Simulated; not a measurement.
## A run on La₂MgTiO₆

```yaml
crystal:
  lattice:
    - [5.5467, 0.0, 0.0]
    - [0.0, 5.5616, 0.0]
    - [-5.5410879536, 0.0, 7.8425979921]
  atoms:
    - { symbol: Xx, position: [0.7438, 0.0296, 0.7496] }
    - { symbol: La, position: [0.2562, 0.5296, 0.7504] }
    - { symbol: La, position: [0.2562, 0.9704, 0.2504] }
    - { symbol: La, position: [0.7438, 0.4704, 0.2496] }
    - { symbol: Mg, position: [0.0, 0.0, 0.5] }
    - { symbol: Mg, position: [0.0, 0.5, 0.0] }
    - { symbol: Ti, position: [0.5, 0.5, 0.5] }
    - { symbol: Ti, position: [0.5, 0.0, 0.0] }
    - { symbol: O, position: [0.2623, 0.2987, 0.5328] }
    - { symbol: O, position: [0.7377, 0.7987, 0.9672] }
    - { symbol: O, position: [0.7377, 0.7013, 0.4672] }
    - { symbol: O, position: [0.2623, 0.2013, 0.0328] }
    - { symbol: O, position: [0.3345, 0.7621, 0.5552] }
    - { symbol: O, position: [0.6655, 0.2621, 0.9448] }
    - { symbol: O, position: [0.6655, 0.2379, 0.4448] }
    - { symbol: O, position: [0.3345, 0.7379, 0.0552] }
    - { symbol: O, position: [0.8181, 0.4864, 0.7444] }
    - { symbol: O, position: [0.1819, 0.9864, 0.7556] }
    - { symbol: O, position: [0.1819, 0.5136, 0.2556] }
    - { symbol: O, position: [0.8181, 0.0136, 0.2444] }
kpoints:
  mp_grid: { grid: [5, 4, 3] }
scf:
  occupations: { method: fermi_dirac, width: 0.02 }
  max_iter: 60
hamiltonian:
  xc: pbe
  pseudopotentials: { kind: paw }
output:
  forces: true
  stress: true
  populations: true
  efg:
    quadrupole_moments_barn: { La: 0.206, Mg: 0.1994, Ti: 0.247, O: -0.02558 }
    contact_densities: true
```

```sh
dft run input.yaml --threads 1 --pin off --max-ram 3072MiB --backend cpu --events-out ev --progress --plain --runs-dir out
```

Task: Does this calculation finish, and if not, why?

Result: The input was rejected before any iteration. The input holds an unknown element. The program says:

```
Error: YAML parse error: error: line 7 column 17: `Xx` is not an element symbol (H … Og, case-exact)
 --> <input>:7:17
  |
5 |     - [-5.5410879536, 0.0, 7.8425979921]
6 |   atoms:
7 |     - { symbol: Xx, position: [0.7438, 0.0296, 0.7496] }
  |                 ^ `Xx` is not an element symbol (H … Og, case-exact)
8 |     - { symbol: La, position: [0.2562, 0.5296, 0.7504] }
9 |     - { symbol: La, position: [0.2562, 0.9704, 0.2504] }
  |
```

Against a sound input the change was `crystal.atoms[0].symbol`: La → Xx; `scf.max_iter`: not typed → 60.

With the sound settings the run converges and gives V_zz (10²¹ V/m²) La -11.25 (η 0.75), Mg -0.72 (η 0.50), Ti -4.41 (η 0.51), O9 1.65 (η 0.71), O13 1.39 (η 0.42), O17 1.42 (η 0.57); a site carries the number of its first atom in the input. At this cell the PBE pressure is 6 GPa, so with PBE the cell would grow if it were relaxed. The largest force is 1.6 eV/Å, so the atoms aren't at the calculated equilibrium and relaxing them would move these values. Without spin–orbit coupling (the program notes it for La) the gradients can shift by some per cent, and by up to a factor of two, as the program warns.
